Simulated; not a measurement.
# ZrS (Fm-3m): settings compared

Aim: see how the results for ZrS move with the level of theory and the settings. Levels: RPBE, revPBE. Tasks: band structure.

Everything below comes from runs of the program. Logs are shortened: lines on timing, memory, paths and dates and some standing lists are left out, and cuts for length are marked.

## (1) The structure

Symmetry: Fm-3m, No. 225, cubic system. The conventional cell has a = 5.250 Å, b = 5.250 Å, c = 5.250 Å, α = 90.00°, β = 90.00°, γ = 90.00°. Zr (site symmetry m-3m) has 6 S at 2.62 Å as nearest neighbours. S (site symmetry m-3m) has 6 Zr at 2.62 Å as nearest neighbours.

## (2) Band structure, RPBE

The input, input.yaml:

```yaml
crystal:
  lattice:
    - [0.0, 2.625, 2.625]
    - [2.625, 0.0, 2.625]
    - [2.625, 2.625, 0.0]
  atoms:
    - { symbol: Zr, position: [0.0, 0.0, 0.0] }
    - { symbol: S, position: [0.5, 0.5, 0.5] }
hamiltonian:
  xc: rpbe
  pseudopotentials: { kind: paw }
kpoints:
  mp_grid: { grid: [9, 9, 9] }
  band_path:
    path:
      - [[0.0, 0.0, 0.0], [0.5, 0.0, 0.5], [0.5, 0.25, 0.75], [0.375, 0.375, 0.75], [0.0, 0.0, 0.0], [0.5, 0.5, 0.5], [0.625, 0.25, 0.625], [0.5, 0.25, 0.75], [0.5, 0.5, 0.5], [0.375, 0.375, 0.75]]
      - [[0.625, 0.25, 0.625], [0.5, 0.0, 0.5]]
    npoints: 14
scf:
  occupations: { method: fermi_dirac, width: 0.05 }
  n_extra_bands: 6
output:
  forces: true
  stress: true
  eigenvalues: true
  fatbands: false
  write_density: true
  write_potential: true
  elf: true
  volumetric_format: npy
```

Potentials or basis: built-in PAW.

Command:

```bash
> dft run input.yaml --threads 2 --pin off --max-ram 5632MiB --backend cpu --events-out ev --progress --plain --runs-dir out
```

Log:

```text
Warning: RAYON_NUM_THREADS=2 ignored (pool sized by the plan → 2); use --threads N
scf.n_extra_bands = 6 over 9 filled bands (N_el = 18.0): the run solves 15 bands
Engine: dft, aarch64-unknown-linux-gnu
Pseudopotentials: kind: paw
Pseudopotential: Zr, paw, valence charge 12, recommended cutoff 420 eV (normal), Zr.paw
Pseudopotential: S, paw, valence charge 6, recommended cutoff 420 eV (normal), S.paw
Functional definition: RPBE
  parameter kappa = 0.804
  parameter beta = 0.06672455060314922
  exchange = rpbe_x(kappa = kappa, mu = beta*pi^2/3)
  correlation = pbe_c(beta = beta)
Crystal: 2 atoms, lattice volume = 36.176 Å³
Basis set: ecut = 420 eV, 725 PW (Γ), exchange–correlation on 50×50×50 points (8 copies of the dense FFT grid, shifted against one another)
Bands: 15, of which v1, the nominal top of the filled ones, is band 9 counted from 1 (8 counted from 0)
Symmetry: 48 space group operations
Space group: Fm-3m (ITA 225), of the structure as read, at distance tolerance 3.3e-5 Å
k-points: 35 of 729
Non-local potential: Zr, projectors of the file, l = 0: 3, l = 1: 2, l = 2: 2, l = 3: 2
Non-local potential: S, projectors of the file, l = 0: 2, l = 1: 2, l = 2: 2
PAW form: soft (Blöchl's): semilocal exchange-correlation on the pseudo side does not see the compensation charge
PAW frozen core: Zr, regenerated for the run's functional, and the local potential with it (the file was generated under x = pbe(κ = 0.804, μ = 0.2195149727645171), c = pbe(β = 0.06672455060314922))
PAW frozen core: S, regenerated for the run's functional, and the local potential with it (the file was generated under x = pbe(κ = 0.804, μ = 0.2195149727645171), c = pbe(β = 0.06672455060314922))
PAW one-centre angular grid: Zr, 590 points (default); XC on 64 Gauss nodes
PAW one-centre angular grid: S, 110 points (default); XC on 64 Gauss nodes
Initial density: superposition of atomic densities (neutral atoms: chi_scale 0, normalization atom), corrected by the library's trained network
Initial wavefunctions: pseudopotential atomic-orbital guess
Functional: x = rpbe, c = pbe(β = 0.06672455060314922)
SCF iter   1: F=—  HF=-5098.825652 eV  |F-HF|=—  |Δ(HF+E_count)|=         —  Δρ=2.94e-3  dr2=1.40e-3  ethr=1.77e-3  ⟨swp⟩=5.2  Hψ=2888  notcnv=0
preconditioner: auto → Kerker (q_TF=auto, 2.429 Å⁻¹)  [metal: Δε(μ)=0.116 eV  Ē_g=10.088 eV  σ=0.050 eV  W_gap=0.49  n_scr=14 (ndim 8)  ℏωp=19.5 eV  f_vac=0.000  D(μ)=1.42/eV (n_scr^D=14)]
SCF iter   2: F=—  HF=-5098.823418 eV  |F-HF|=—  |Δ(HF+E_count)|=   2.23e-3  Δρ=1.72e-3  dr2=6.59e-4  ethr=7.80e-6  ⟨swp⟩=2.5  Hψ=1042  notcnv=0  defer=1
SCF iter   3: F=—  HF=-5098.823686 eV  |F-HF|=—  |Δ(HF+E_count)|=   2.69e-4  Δρ=3.80e-4  dr2=4.33e-5  ethr=3.66e-6  ⟨swp⟩=2.1  Hψ=771  notcnv=0  defer=1
SCF iter   4: F=—  HF=-5098.823726 eV  |F-HF|=—  |Δ(HF+E_count)|=   3.96e-5  Δρ=1.82e-4  dr2=9.02e-6  ethr=2.40e-7  ⟨swp⟩=1.5  Hψ=589  notcnv=0  defer=1
SCF iter   5: F=—  HF=-5098.823727 eV  |F-HF|=—  |Δ(HF+E_count)|=   7.06e-7  Δρ=2.28e-5  dr2=1.95e-7  ethr=5.01e-8  ⟨swp⟩=2.9  Hψ=850  notcnv=0  defer=1
SCF iter   6: F=-5098.823727 eV  HF=-5098.823727 eV  |F-HF|=2.78e-9  |Δ(HF+E_count)|=   4.32e-8  Δρ=9.38e-6  dr2=3.04e-8  ethr=5.56e-10  ⟨swp⟩=9.0  Hψ=2809  notcnv=0
SCF 1 converged in 6 iterations: F = -5098.823727 eV  dr2 = 3.04e-8
NSCF: frozen V_eff on 142 k-points
SCF converged after 6 iterations
Free energy (F): -5098.823727 eV
Harris-Foulkes:  -5098.823727 eV  (|F-HF|=2.78e-9)
Internal energy: -5098.811769 eV  (E = F + TS)
E sigma→0 (E₀):  -5098.817748 eV
Entropy (-TS):   -0.011957 eV (-5.979 meV/atom)
Fermi energy:    14.658351 eV
--- Per-component energies (eV) ---
  E_band       = -71.374689
  E_kinetic    = 444.128611
  E_local      = -697.371987  (includes V_loc(G=0)·N_el)
  E_nonlocal   = 106.448658
  E_hartree    = 220.377477
  E_xc         = -261.210557
  E_vxc        = -281.193394  (∫ρ·V_xc dr)
  E_paw        = -3564.090336  (= ΣΔE_a)
  E_vpaw       = -84.144204  (= ΣTr[D̂ρ^β])
  E_aug_tail   = 0.000027  (compensation charges beyond the density's cutoff)
  E_ewald      = -1346.979466
  E_core_change = -0.114196  (= ΣΔE_core)
  E_smearing   = -0.011957  (= −TS)
  E_closure    = -0.000000  (closes the sum)
  Σ components = -5098.823727   (vs F -5098.823727, Δ=0.00e0)
--- Forces (eV/Å), atoms counted from 1 ---
  atom   1  Zr    -0.00000000     0.00000000     0.00000000
  atom   2  S      0.00000000    -0.00000000    -0.00000000
  max |Σ_I F_I| component: 2.70e-30 eV/Å
--- Stress (GPa, compression-positive) ---
        0.848286       0.000000      -0.000000
        0.000000       0.848286       0.000000
       -0.000000      -0.000000       0.848286
  P = ⅓ Tr σ = 0.8483 GPa (8.483 kbar)
--- Band table (eV; the first three rows and the last of 35) ---
  k-point 0: bands = ["-35.3446", "-13.3119", "-13.3119", "-13.3119", "-1.1824", "11.1270", "11.1270", "11.1270", "13.3653", "13.3653", "13.3653", "14.0307", "14.0307", "16.6113", "21.9064"]
  k-point 1: bands = ["-35.3416", "-13.3534", "-13.3154", "-13.3154", "-1.0295", "10.2935", "10.5911", "10.5911", "13.6230", "13.6230", "13.6592", "14.7882", "14.7882", "17.2890", "22.3850"]
  k-point 2: bands = ["-35.3340", "-13.4562", "-13.3243", "-13.3243", "-0.6200", "8.8446", "9.7462", "9.7462", "14.0997", "14.2535", "14.2535", "16.3852", "16.3852", "18.6157", "22.7755"]
  k-point 34: bands = ["-35.3114", "-13.5227", "-13.4803", "-13.4196", "-0.0352", "8.2896", "8.8598", "8.8807", "14.2795", "15.2146", "16.5013", "17.0171", "17.3383", "21.5423", "22.2567"]
```

It took 1.6 s on 2 threads of Arm Neoverse V1, shared host; peak memory 0.32 GiB.

Results:

- Free energy: -5098.8237 eV
- Pressure: 0.8 GPa
- Band gap on the k mesh: none (metal or under the smearing width)

Levels at the corners of the path, in eV from the Fermi level:
```tsv
point	band 6	band 7	band 8	band 9	band 10	band 11	band 12	band 13
Γ	-3.53	-3.53	-3.53	-1.29	-1.29	-1.29	-0.63	-0.63
X	-6.25	-4.47	-4.47	-3.37	0.55	2.39	2.39	2.87
W	-6.09	-5.90	-5.90	0.07	0.07	1.83	2.38	2.40
K	-6.28	-6.11	-5.28	-1.41	1.80	2.00	2.47	2.55
Γ	-3.53	-3.53	-3.53	-1.29	-1.29	-1.29	-0.63	-0.63
L	-7.98	-5.94	-5.94	1.50	1.50	1.82	1.96	5.61
U	-6.28	-6.11	-5.28	-1.41	1.80	2.00	2.47	2.55
W	-6.09	-5.90	-5.90	0.07	0.07	1.83	2.38	2.40
L	-7.98	-5.94	-5.94	1.50	1.50	1.82	1.96	5.61
K	-6.28	-6.11	-5.28	-1.41	1.80	2.00	2.47	2.55
U	-6.28	-6.11	-5.28	-1.41	1.80	2.00	2.47	2.55
X	-6.25	-4.47	-4.47	-3.37	0.55	2.39	2.39	2.87
```

Caveat: the PAW data sets come from PBE, with cores solved anew for the run's functional, which leaves a small shift of forces and pressure.

## (3) Band structure, revPBE

input.yaml: that of step 2 with these lines changed.

```diff
@@ -9,3 +9,3 @@
 hamiltonian:
-  xc: rpbe
+  xc: revpbe
   pseudopotentials: { kind: paw }
```

Potentials or basis: built-in PAW.

Command:

```bash
> dft run input.yaml --threads 2 --pin off --max-ram 5632MiB --backend cpu --events-out ev --progress --plain --runs-dir out
```

Wall time 1.6 s (2 threads of Arm Neoverse V1, shared host); peak memory 0.32 GiB.

It converged, with:

| Quantity | Value |
| --- | --- |
| Free energy | -5095.9187 eV |
| Pressure | 0.1 GPa |
| Band gap on the k mesh | none (metal or under the smearing width) |

Levels at the corners of the path, in eV from the Fermi level:
```csv
point,band 7,band 8,band 9,band 10,band 11,band 12
Γ,-3.52,-3.52,-1.29,-1.29,-1.29,-0.63
X,-4.46,-4.46,-3.37,0.55,2.39,2.39
W,-5.89,-5.89,0.07,0.07,1.83,2.38
K,-6.11,-5.27,-1.41,1.81,2.00,2.47
Γ,-3.52,-3.52,-1.29,-1.29,-1.29,-0.63
L,-5.94,-5.94,1.50,1.50,1.82,1.96
U,-6.11,-5.27,-1.41,1.81,2.00,2.47
W,-5.89,-5.89,0.07,0.07,1.83,2.38
L,-5.94,-5.94,1.50,1.50,1.82,1.96
K,-6.11,-5.27,-1.41,1.81,2.00,2.47
U,-6.11,-5.27,-1.41,1.81,2.00,2.47
X,-4.46,-4.46,-3.37,0.55,2.39,2.39
```

Caveat: the PAW data sets come from PBE, with cores solved anew for the run's functional, which leaves a small shift of forces and pressure.
